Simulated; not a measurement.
# AgI: response to strain

AgI is deformed so: equal xx and yy strain of +3 %. What stress and forces result, by LAPW, PAW and all-electron datasets made for the crystal?

Program: an electronic-structure code. Level of theory: DFT PBEsol, scalar-relativistic. These are calculated values, not measurements.

## Step 1: The starting structure

Symmetry: P4/nmm, No. 129, tetragonal system. The conventional cell has a = 4.580 Å, b = 4.580 Å, c = 6.000 Å, α = 90.00°, β = 90.00°, γ = 90.00°. Ag (site symmetry -4m2) has 4 I at 2.91 Å and 4 Ag at 3.24 Å as nearest neighbours. I (site symmetry 4mm) is surrounded by 4 Ag at 2.91 Å.

Coordinates:

```cif
data_structure
_symmetry_space_group_name_H-M 'P 1'
_symmetry_Int_Tables_number 1
_cell_length_a 4.5800
_cell_length_b 4.5800
_cell_length_c 6.0000
_cell_angle_alpha 90.000
_cell_angle_beta 90.000
_cell_angle_gamma 90.000
_cell_volume 125.86
loop_
_atom_site_label
_atom_site_type_symbol
_atom_site_fract_x
_atom_site_fract_y
_atom_site_fract_z
_atom_site_occupancy
Ag1 Ag 0.00000 0.00000 0.00000 1
Ag2 Ag 0.50000 0.50000 0.00000 1
I1 I 0.50000 0.00000 0.30000 1
I2 I 0.00000 0.50000 0.70000 1
```

Atoms are numbered in the order of the input: Ag1, Ag2, I3, I4.

## Step 2: The deformed structure

Space group P4/nmm before, P4/nmm after.

## Step 3: LAPW, all electrons

The input, input.yaml:

```yaml
crystal:
  lattice:
    - [4.7174, 0.0, 0.0]
    - [0.0, 4.7174, 0.0]
    - [0.0, 0.0, 6.0]
  atoms:
    - { symbol: Ag, position: [0.0, 0.0, 0.0] }
    - { symbol: Ag, position: [0.5, 0.5, 0.0] }
    - { symbol: I, position: [0.5, 0.0, 0.3] }
    - { symbol: I, position: [0.0, 0.5, 0.7] }
kpoints:
  mp_grid: { grid: [5, 5, 4] }
  band_path:
    path:
      - [0.0, 0.0, 0.0]
      - [0.0, 0.5, 0.0]
      - [0.5, 0.5, 0.0]
      - [0.0, 0.0, 0.0]
      - [0.0, 0.0, 0.5]
      - [0.0, 0.5, 0.5]
      - [0.5, 0.5, 0.5]
      - [0.0, 0.0, 0.5]
      - [0.0, 0.5, 0.0]
    npoints: 5
scf:
  occupations: { method: fermi_dirac, width: 0.01 }
hamiltonian:
  xc: pbesol
  pseudopotentials: { kind: all_electron, lapw: { basis_error: 0.001 } }
output:
  forces: true
  stress: true
  eigenvalues: true
```

Run with:

```bash
dft run input.yaml --threads 1 --pin off --max-ram 6144MiB --backend cpu --events-out ev --progress --plain --runs-dir out
```

The log of the run, shortened:

```text
LAPW: plane waves up to 7.548 Å⁻¹, error target 1.0e-3 eV per atom; small_component_spin mean_spin; Ag in spheres of 1.509 Å, 19 of its electrons in bands, Dirac shells []; I in spheres of 1.458 Å, 25 of its electrons in bands, Dirac shells []
[...]
Pseudopotentials: kind: all_electron
Pseudopotential: Ag, LAPW, valence charge 19, Koelling and Harmon's equation, gaussian nucleus
Pseudopotential: I, LAPW, valence charge 25, Koelling and Harmon's equation, gaussian nucleus
Functional definition: PBEsol
[...]
Crystal: 4 atoms, lattice volume = 133.523 Å³
Basis set: ecut = 217.04839547483695 eV, 971 PW (Γ), exchange–correlation at level 2
Bands: 53, of which v1, the nominal top of the filled ones, is band 44 counted from 1 (43 counted from 0)
Symmetry: 16 space group operations
Space group: P4/nmm (ITA 129), of the structure as read, at distance tolerance 5.1e-5 Å
k-points: 18 of 100
[...]
SCF iter   1: F=—  HF=-676299.347820 eV  |F-HF|=—  |Δ(HF+E_count)|=         —  Δρ=1.02e-2  dr2=2.79e-1  ethr=3.15e-4  ⟨swp⟩=2.9  Hψ=6198  notcnv=0
[...]
the basis was enlarged: its passes take 66.1 KiB over the memory plan, 1 of 1 planned eigensolver slots
[...]
SCF iter   9: F=-676299.128047 eV  HF=-676299.128047 eV  |F-HF|=2.50e-8  |Δ(HF+E_count)|=   7.83e-7  Δρ=4.97e-6  dr2=7.61e-8  ethr=6.94e-10  ⟨swp⟩=3.0  Hψ=2928  notcnv=0
[...]
NSCF: frozen V_eff on 41 k-points
SCF converged after 9 iterations
Free energy (F): -676299.128047 eV
[...]
E sigma→0 (E₀):  -676299.128047 eV
Fermi energy:    8.722365 eV
[...]
--- Forces (eV/Å), atoms counted from 1 ---
  atom   1  Ag     0.00000000     0.00000000    -0.00000000
  atom   2  Ag     0.00000000     0.00000000     0.00000000
  atom   3  I      0.00000000     0.00000000    -0.74499074
  atom   4  I      0.00000000     0.00000000     0.74499074
[...]
--- Stress (GPa, compression-positive) ---
       -3.834420       0.000000       0.000000
        0.000000      -3.834420       0.000000
        0.000000       0.000000      -3.156005
  P = ⅓ Tr σ = -3.6083 GPa (-36.083 kbar)
--- Band table (eV; the first three rows and the last of 18) ---
[...]
```

Run time: 33 s. Hardware: 1 thread of Intel Xeon Platinum 8488C (Sapphire Rapids), shared host; peak memory 0.43 GiB.

In short: pressure -3.61 GPa; gap 1.22 eV, direct at Γ; largest force 0.745 eV/Å.

## Step 4: PAW on the default files

The input, input.yaml:

```yaml
crystal:
  lattice:
    - [4.7174, 0.0, 0.0]
    - [0.0, 4.7174, 0.0]
    - [0.0, 0.0, 6.0]
  atoms:
    - { symbol: Ag, position: [0.0, 0.0, 0.0] }
    - { symbol: Ag, position: [0.5, 0.5, 0.0] }
    - { symbol: I, position: [0.5, 0.0, 0.3] }
    - { symbol: I, position: [0.0, 0.5, 0.7] }
kpoints:
  mp_grid: { grid: [5, 5, 4] }
scf:
  occupations: { method: fermi_dirac, width: 0.01 }
hamiltonian:
  xc: pbesol
  pseudopotentials: { kind: paw }
output:
  forces: true
  stress: true
  eigenvalues: true
  efg: { contact_densities: true }
  write_density: true
  write_potential: true
  elf: true
  volumetric_format: npy
```

Run with:

```bash
dft run input.yaml --threads 1 --pin off --max-ram 6144MiB --backend cpu --events-out ev --progress --plain --runs-dir out
```

The log of the run:

```text
Ag, I: output.efg is read without spin–orbit coupling, which moves field gradients at and beside such atoms by some per cent and up to a factor of two; PAW files take it under magnetization.noncollinear and magnetization.spin_orbit
Engine: dft
Pseudopotentials: kind: paw
Pseudopotential: Ag, paw, valence charge 19, recommended cutoff 420 eV (normal)
Pseudopotential: I, paw, valence charge 17, recommended cutoff 420 eV (normal)
Functional definition: PBEsol
  exchange = pbesol_x
  correlation = pbesol_c
Crystal: 4 atoms, lattice volume = 133.523 Å³
Basis set: ecut = 420 eV, 2581 PW (Γ), exchange–correlation on 64×64×90 points (8 copies of the dense FFT grid, shifted against one another)
Bands: 44, of which v1, the nominal top of the filled ones, is band 36 counted from 1 (35 counted from 0)
Symmetry: 16 space group operations
Space group: P4/nmm (ITA 129), of the structure as read, at distance tolerance 5.1e-5 Å
k-points: 18 of 100
Non-local potential: Ag, projectors of the file, l = 0: 3, l = 1: 2, l = 2: 2, l = 3: 1
Non-local potential: I, projectors of the file, l = 0: 2, l = 1: 2, l = 2: 2, l = 3: 2
PAW form: soft (Blöchl's): semilocal exchange-correlation on the pseudo side does not see the compensation charge
PAW frozen core: Ag, regenerated for the run's functional, and the local potential with it (the file was generated under x = pbe(κ = 0.804, μ = 0.2195149727645171), c = pbe(β = 0.06672455060314922))
PAW frozen core: I, regenerated for the run's functional, and the local potential with it (the file was generated under x = pbe(κ = 0.804, μ = 0.2195149727645171), c = pbe(β = 0.06672455060314922))
PAW one-centre angular grid: Ag, 590 points (default); XC on 64 Gauss nodes
PAW one-centre angular grid: I, 590 points (default); XC on 64 Gauss nodes
Initial density: superposition of atomic densities (neutral atoms: chi_scale 0, normalization atom), corrected by the library's trained network
Initial wavefunctions: pseudopotential atomic-orbital guess
Functional: x = pbesol(κ = 0.804, μ = 0.12345679012345678), c = pbesol(β = 0.046)
SCF iter   1: F=—  HF=-29909.606494 eV  |F-HF|=—  |Δ(HF+E_count)|=         —  Δρ=4.30e-3  dr2=2.53e-2  ethr=1.77e-3  ⟨swp⟩=8.2  Hψ=3427  notcnv=0
preconditioner: auto → Resta (q_TF=auto, 2.461 Å⁻¹)  ε∞=5.3  [insulator: Δε(μ)=1.173 eV  Ē_g=9.325 eV  σ=0.010 eV  W_gap=1.00  n_scr=28 (ndim 8)  ℏωp=19.3 eV  f_vac=0.163  D(μ)=0.00/eV (n_scr^D=0)  ε∞_Penn≈5.3]
SCF iter   2: F=—  HF=-29909.599906 eV  |F-HF|=—  |Δ(HF+E_count)|=   6.59e-3  Δρ=1.44e-3  dr2=4.25e-3  ethr=3.51e-5  ⟨swp⟩=2.2  Hψ=1331  notcnv=0  defer=43
SCF iter   3: F=—  HF=-29909.599185 eV  |F-HF|=—  |Δ(HF+E_count)|=   7.21e-4  Δρ=5.85e-4  dr2=6.19e-4  ethr=5.90e-6  ⟨swp⟩=2.9  Hψ=1164  notcnv=0  defer=43
SCF iter   4: F=—  HF=-29909.599186 eV  |F-HF|=—  |Δ(HF+E_count)|=   1.10e-6  Δρ=1.59e-4  dr2=5.30e-5  ethr=8.60e-7  ⟨swp⟩=2.1  Hψ=1123  notcnv=0  defer=43
SCF iter   5: F=—  HF=-29909.599216 eV  |F-HF|=—  |Δ(HF+E_count)|=   2.92e-5  Δρ=5.67e-5  dr2=7.81e-6  ethr=7.36e-8  ⟨swp⟩=2.0  Hψ=1055  notcnv=0  defer=43
SCF iter   6: F=—  HF=-29909.599226 eV  |F-HF|=—  |Δ(HF+E_count)|=   1.01e-5  Δρ=1.47e-5  dr2=4.65e-7  ethr=1.09e-8  ⟨swp⟩=2.0  Hψ=1071  notcnv=0  defer=43
SCF iter   7: F=-29909.599227 eV  HF=-29909.599227 eV  |F-HF|=5.78e-8  |Δ(HF+E_count)|=   1.19e-6  Δρ=4.52e-6  dr2=2.87e-8  ethr=1.39e-10  ⟨swp⟩=15.4  Hψ=5759  notcnv=0
SCF 1 converged in 7 iterations: F = -29909.599227 eV  dr2 = 2.87e-8
SCF converged after 7 iterations
Free energy (F): -29909.599227 eV
Harris-Foulkes:  -29909.599227 eV  (|F-HF|=5.78e-8)
Internal energy: -29909.599227 eV  (E = F + TS)
E sigma→0 (E₀):  -29909.599227 eV
Fermi energy:    7.384123 eV
--- Per-component energies (eV) ---
  E_band       = -1541.409023
  E_kinetic    = 1430.676602
  E_local      = -11070.462512  (includes V_loc(G=0)·N_el)
  E_nonlocal   = -7.302600
  E_hartree    = 5243.777409
  E_xc         = -616.364418
  E_vxc        = -718.415221  (∫ρ·V_xc dr)
  E_paw        = -17146.924897  (= ΣΔE_a)
  E_vpaw       = -1663.467015  (= ΣTr[D̂ρ^β])
  E_aug_tail   = 0.000634  (compensation charges beyond the density's cutoff)
  E_ewald      = -7744.469209
  E_core_change = 1.469762  (= ΣΔE_core)
  E_smearing   = -0.000000  (= −TS)
  E_closure    = 0.000000  (closes the sum)
  Σ components = -29909.599227   (vs F -29909.599227, Δ=0.00e0)
--- Forces (eV/Å), atoms counted from 1 ---
  atom   1  Ag     0.00000000     0.00000000     0.00000000
  atom   2  Ag     0.00000000     0.00000000     0.00000000
  atom   3  I      0.00000000     0.00000000    -0.74623524
  atom   4  I      0.00000000     0.00000000     0.74623524
  max |Σ_I F_I| component: 1.11e-16 eV/Å
--- Stress (GPa, compression-positive) ---
       -3.842952       0.000000       0.000000
        0.000000      -3.842952       0.000000
        0.000000       0.000000      -3.165082
  P = ⅓ Tr σ = -3.6170 GPa (-36.170 kbar)
--- PAW observables at the nuclei: V_zz in 10²¹ V/m², potentials from the cell's mean, atoms counted from 1 ---
  atom   1  Ag V_zz =    -0.267869   η = 0.0000   by run symmetry: allowed
            electrostatic potential = -7473.896160 V   contact ρ = 946951.021873 e/Å³
  atom   2  Ag V_zz =    -0.267869   η = 0.0000   by run symmetry: allowed
            electrostatic potential = -7473.896160 V   contact ρ = 946951.021873 e/Å³
  atom   3  I  V_zz =    +8.689938   η = 0.0000   by run symmetry: allowed
            electrostatic potential = -8887.671448 V   contact ρ = 1601691.132490 e/Å³
  atom   4  I  V_zz =    +8.689938   η = 0.0000   by run symmetry: allowed
            electrostatic potential = -8887.671448 V   contact ρ = 1601691.132490 e/Å³
--- Band table (eV; the first three rows and the last of 18) ---
  k-point 0: bands = ["-83.5331", "-83.5319", "-47.0821", "-47.0821", "-47.0688", "-47.0688", "-47.0631", "-47.0608", "-37.7145", "-37.7142", "-37.7081", "-37.7081", "-37.7077", "-37.7077", "-37.6857", "-37.6854", "-37.6847", "-37.6842", "-5.6910", "-5.1442", "2.4745", "2.9862", "3.0118", "3.0118", "3.2276", "3.5680", "3.5680", "4.1091", "4.2845", "4.4066", "4.6502", "5.0434", "5.0434", "6.1530", "6.7725", "6.7725", "7.9889", "9.9537", "10.8313", "12.0902", "12.0902", "13.0784", "15.6113", "15.8230"]
  k-point 1: bands = ["-83.5331", "-83.5319", "-47.0821", "-47.0821", "-47.0688", "-47.0688", "-47.0631", "-47.0608", "-37.7145", "-37.7143", "-37.7082", "-37.7082", "-37.7077", "-37.7077", "-37.6857", "-37.6854", "-37.6847", "-37.6842", "-5.6252", "-5.2150", "2.5053", "2.8920", "2.9254", "2.9254", "3.2281", "3.6402", "3.6402", "4.1212", "4.2845", "4.3677", "4.6502", "5.2422", "5.2422", "5.9522", "6.5156", "6.5156", "8.7917", "10.1171", "10.9579", "12.1975", "12.2991", "12.2991", "14.6590", "15.8637"]
  k-point 2: bands = ["-83.5331", "-83.5319", "-47.0821", "-47.0821", "-47.0688", "-47.0688", "-47.0631", "-47.0608", "-37.7145", "-37.7143", "-37.7082", "-37.7082", "-37.7076", "-37.7076", "-37.6856", "-37.6855", "-37.6847", "-37.6842", "-5.5194", "-5.3258", "2.5922", "2.7420", "2.8576", "2.8576", "3.2285", "3.6911", "3.6911", "4.1335", "4.2844", "4.3167", "4.6502", "5.5874", "5.5874", "5.8547", "6.1180", "6.1180", "9.9251", "10.3931", "10.7205", "11.4739", "12.5690", "12.5690", "13.7888", "15.0983"]
  k-point 17: bands = ["-83.5326", "-83.5325", "-47.0832", "-47.0819", "-47.0691", "-47.0678", "-47.0620", "-47.0618", "-37.7143", "-37.7143", "-37.7082", "-37.7082", "-37.7078", "-37.7077", "-37.6855", "-37.6855", "-37.6845", "-37.6845", "-5.2879", "-5.2671", "2.7925", "2.9652", "3.2732", "3.2884", "3.4431", "3.4537", "3.7649", "3.7942", "4.0493", "4.1239", "4.2511", "4.2635", "4.7324", "5.2091", "5.2408", "5.7111", "10.6263", "11.0378", "11.5716", "12.1631", "14.1801", "14.5185", "14.6292", "15.1580"]
```

It took 9.4 s on 1 thread of Intel Xeon Platinum 8488C (Sapphire Rapids), shared host; peak memory 0.52 GiB.

Read from it: pressure -3.62 GPa; gap on the k mesh 1.22 eV; largest force 0.746 eV/Å; Vzz Ag1 -0.27 (η = 0.00), I3 8.69 (η = 0.00) (10²¹ V/m²).

Density in a lattice plane of the grid's cell (edges 4.72 and 6.00 Å, at 0.000 of the third edge), which holds Ag and I.

Ten even steps from ' ' (0.01 e/Å³) to '@' (21.11 e/Å³):
```
##++::                          ::++
::::                              ::
                                    
                                    
                                    
                                    
                                    
                                    
                                    
                                    
                                    
                ......              
              ..==**==..            
              --##@@##--            
              ..==**==..            
                ......              
                                    
::::                              ::
##++::                          ::++
@@##--..                      ..--##
```
Columns run along the first of these edges and rows up along the second, over one cell in 18 and 20 even steps from the bottom left corner. Atoms in the plane (fractional): Ag at (0.00, 0.00), I at (0.50, 0.30).

ELF in the same plane.

Ten even steps from ' ' (0.01) to '@' (0.87):
```
%%##**==::..................::==**##
****++--::..              ..::--++**
==----::....              ....::----
..........                  ........
......                          ....
                                    
                  ..                
            ..--==++==--..          
        ..--++##%%%%%%##++--..      
      ..--**%%%%%%%%%%%%%%**--..    
      --**%%%%%%######%%%%%%**--    
    ..++%%%%####**++**####%%%%++..  
    ::**%%%%##++--::--++##%%%%**::  
    ::++%%##**==::@@::==**##%%++::  
......--####**++::::::++**####--....
......::++####**++==++**####++::....
==--::..::++####******####++::..::--
****==::..::++##########++::..::==**
%%##**==::..::==++++++==::..::==**##
@@%%**++::......::::::......::++**%%
```
Columns run along the first of these edges and rows up along the second, over one cell in 18 and 20 even steps from the bottom left corner. Atoms in the plane (fractional): Ag at (0.00, 0.00), I at (0.50, 0.30).

Both are smooth fields of the valence electrons: close to the nuclei they are not physical.

Maxima of ELF outside the ion cores: 0.79 beside I, off the lines to its neighbours, 1.4 Å from I.

(Continued in part 2 of 2.)
